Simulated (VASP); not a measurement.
## NiO2: single point with PBE

Crystal: NiO2.

```
Ni O
1.0
     2.43770   -1.40705    0.00000
     2.43770    1.40705    0.00000
    -1.60732    0.00000    4.52531
Ni O
1 2
Direct
  0.00000 0.00000 0.00000
  0.73800 0.73800 0.23100
  0.26200 0.26200 0.76900
```

- Program: VASP 6.6.1
- Task: single point
- Functional: PBE
- Potentials or basis: VASP PAW PBE potentials, release 64 (Ni, O)
- Cutoff: 520 eV
- k mesh: 12 × 12 × 6
- Occupations: gaussian, width 0.02 eV
- Spin: no spin polarisation

The pressure is -9.5 GPa. The largest force is 1.686 eV/Å. The band gap on the k mesh is 0.72 eV, indirect (least direct gap 0.83 eV).

Forces in eV/Å, atoms in the order of the input:
```
Ni   0.000  0.000  0.000
O    0.218  0.000 -1.672
O   -0.218  0.000  1.672
```

Stress tensor (GPa, compression positive):
```
 -7.72   0.00   2.29
  0.00  -6.30   0.00
  2.29   0.00 -14.43
```

Levels at points of the mesh, in eV from the valence-band top:
```tsv
k point	band 8	band 9	band 10	band 11	band 12	band 13	band 14	band 15
(0.00, 0.00, 0.00)	-0.76	-0.69	-0.63	-0.36	1.85	1.96	7.42	11.05
(0.50, 0.00, 0.00)	-1.96	-1.59	-1.49	-0.87	1.32	1.73	12.36	12.87
(0.50, 0.50, 0.00)	-1.66	-1.56	-1.49	-0.94	1.69	1.98	11.37	12.05
(0.00, 0.00, 0.50)	-1.90	-0.87	-0.77	-0.31	1.90	2.04	9.13	10.32
(0.50, 0.00, 0.50)	-1.71	-1.60	-1.49	-0.97	1.72	1.88	11.43	12.03
(0.50, 0.50, 0.50)	-1.84	-1.55	-1.49	-0.84	1.26	1.82	12.37	12.82
```

It took 88 s on 1 thread of Intel(R) Xeon(R) Platinum 8488C (Sapphire Rapids) (shared host), peak memory 0.24 GiB.

Caveat: forces of over 1 eV/Å show positions far from the minimum, so gaps and moduli don't describe the material at rest. Spin polarisation is off, so any magnetic state and its effect on volume and gap are missing.
